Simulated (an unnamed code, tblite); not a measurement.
## A script for CdCl₂ (GFN2-xTB)

These are simulated results from tblite 0.8.0, not measurements. The cell began as a measured structure and was relaxed with r2SCAN+rVV10 in plane waves (unnamed code). All runs are without spin polarisation.

It is trigonal, R-3m (No. 166); a = 3.833 Å, c = 17.462 Å in the conventional setting, 24.68 Å³ an atom. Around Cd lie 6 Cl at 2.64 Å; around Cl lie 3 Cd at 2.64 Å.

tblite solves periodic systems at the zone centre alone, so the script builds a cluster of 3×3×1 conventional cells (81 atoms), which folds in a coarse mesh of k points.

Input script:

```python
import json
from ase import Atoms
from ase.build import make_supercell
from ase.units import Bohr, GPa, Hartree
from tblite.interface import Calculator

atoms = Atoms(['Cd', 'Cl', 'Cl'],
              cell=[[1.916433, 1.106453, 5.820544], [-1.916433, 1.106453, 5.820544], [0.0, -2.212906, 5.820544]],
              scaled_positions=[[-0.0, -0.0, -0.0], [0.251128, 0.251128, 0.251128], [0.748872, 0.748872, 0.748872]],
              pbc=True)
cluster = make_supercell(atoms, [[3, -3, 0], [0, 3, -3], [1, 1, 1]])
calc = Calculator('GFN2-xTB', cluster.numbers, cluster.positions / Bohr, lattice=cluster.cell[:] / Bohr, periodic=cluster.pbc)
calc.set('temperature', 0.02 / Hartree)
calc.set('max-iter', 150)
res = calc.singlepoint()
levels = res.get('orbital-energies') * Hartree
nv = round(res.get('orbital-occupations').sum() / 2)
cells = len(cluster) // len(atoms)
out = {'energy_per_cell': res.get('energy') * Hartree / cells, 'homo': levels[nv - 1], 'lumo': levels[nv],
       'stress': (-res.get('virial') * Hartree / cluster.get_volume() / GPa).tolist(), 'charges': res.get('charges')[:len(atoms)].tolist(), 'electrons': 2 * nv / cells}
json.dump(out, open('results.json', 'w'))
for key, value in out.items():
    print(key, value)
```

Command: `python run.py`.

What it printed:

```
------------------------------------------------------------
  cycle        total energy    energy error   density error
------------------------------------------------------------
      1     -258.9419782872  -2.5907732E+02   6.5821605E-01
      2     -266.2067294593  -7.2647512E+00   5.5486889E-01
      3     -266.4049631540  -1.9823369E-01   3.5144321E-01
      4     -262.6023442390   3.8026189E+00   3.6381085E-01
      5     -266.8992240109  -4.2968798E+00   3.5352675E-02
      6     -266.9534592133  -5.4235202E-02   3.6378052E-03
      7     -266.9532886667   1.7054659E-04   2.1126485E-03
      8     -266.9533604150  -7.1748314E-05   2.7895250E-03
      9     -266.9535206758  -1.6026081E-04   1.1266638E-03
     10     -266.9535370303  -1.6354486E-05   7.2479399E-04
     11     -266.9535469781  -9.9477706E-06   4.5362542E-04
     12     -266.9535528917  -5.9136111E-06   8.2047531E-05
     13     -266.9535530872  -1.9549003E-07   6.5100649E-06
------------------------------------------------------------

energy_per_cell -269.04356235670207
homo -12.722818712176462
lumo -8.380941384168665
stress [[0.5388715213587202, -5.8262032132472124e-05, 2.0076769221309907e-07], [-5.826203213249453e-05, 0.5388066194282828, -2.0992445922092736e-07], [2.0076769221815994e-07, -2.0992445930456985e-07, -6.203067181688057]]
charges [0.4135074675880005, -0.20675329723949762, -0.2067530229602823]
electrons 16.0
```

The cycle table is in hartree for the whole cluster, and the lines after it are in eV (the energy for one cell). The printed stress is in GPa and positive in compression, and the pressure is its mean diagonal.

GFN2-xTB gives a gap of 4.34 eV. On the same cell, plane-wave PBE (unnamed code, 8×8×8 k points and the special points) gives a gap of 3.52 eV and r2SCAN a gap of 4.16 eV; on shared hosts these took about 6 and 16 core-seconds on the 3-atom cell. Semilocal gaps usually lie below measured ones. xTB was fitted to molecules, so gaps, charges and pressures of solids can be far off, and the gap also depends on the size of the cluster.

The same script was run on cells scaled at fixed shape and fractional coordinates:

| volume (Å³/atom) | energy (meV/atom) | pressure (GPa, positive in compression) | gap (eV) |
| --- | --- | --- | --- |
| 21.72 | 6.4 | 2.82 | 5.63 |
| 23.20 | -7.3 | 0.24 | 4.92 |
| 24.68 | 0.0 | -1.71 | 4.34 |
| 26.17 | 22.7 | -3.16 | 3.87 |
| 27.65 | 57.8 | -4.34 | 3.48 |

A Birch-Murnaghan fit puts the minimum at 23.37 Å³/atom, 5.3 % below the given cell, with a bulk modulus of 34 GPa at fixed shape.

xTB was fitted mostly to molecules, and a small cluster samples few k points, so gaps, pressures and kinks along a curve can be far from a solid's.

Spin-orbit coupling is left out.
